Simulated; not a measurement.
## GdSe under changes of volume

One of the cells (24.025 Å³/atom); the others are scaled copies at fixed shape and fractional positions:

```
CELL_PARAMETERS angstrom
0.00000 2.88550 2.88550
2.88550 0.00000 2.88550
2.88550 2.88550 0.00000
ATOMIC_POSITIONS crystal
Gd 0.00000 0.00000 0.00000
Se 0.50000 0.50000 0.50000
```

```yaml
Program: an electronic-structure code
Functional: PBE
Potentials_or_basis: built-in PAW
Cutoff: "420 eV (not typed: the program's choice for these potentials)"
k_mesh: 8 × 8 × 8
Occupations: fermi-dirac, width 0.05 eV
Spin: collinear spin, ferromagnetic start
Starting_moments: "[7.0, 0.0] μB"
```

```csv
volume (Å³/atom),energy over the lowest point (meV/atom),pressure (GPa)
22.583,?,?
23.064,39.90,7.0
23.544,22.14,5.0
24.025,9.94,3.3
24.505,2.73,1.7
24.986,0.00,0.3
25.466,1.30,-0.9
```

What does the run at 22.583 Å³/atom give?

Energy over the lowest point 63.85 meV/atom; pressure 9.2 GPa.

Worked out: A Birch-Murnaghan fit of order 3 (a polynomial in V^(-2/3)) to the other rows has its minimum at 25.06 Å³/atom with B0 = V·E''(V) = 69 GPa and B' = 4.6. It gives 63.91 meV/atom at 22.583 Å³/atom, against the run's 63.85, and -dE/dV = 9.1 GPa, against 9.2.

Energies are extrapolated to zero smearing.

Caveats: a cell with one magnetic atom can't hold antiferromagnetic order, which such compounds often take; without U or exact exchange the f levels are misplaced, which can shift volumes.

Cost: 7 timed runs behind this (PBE single point; inputs of 2 atoms) needed 3.8 to 4.6 s of wall time each (median 4 s), on 2 threads of Arm Neoverse V1. Launch command: `dft run input.yaml --threads 2 --pin off --max-ram 5120MiB --backend cpu --events-out ev --progress --plain --runs-dir out`. The hosts were shared, and the program was a development build.
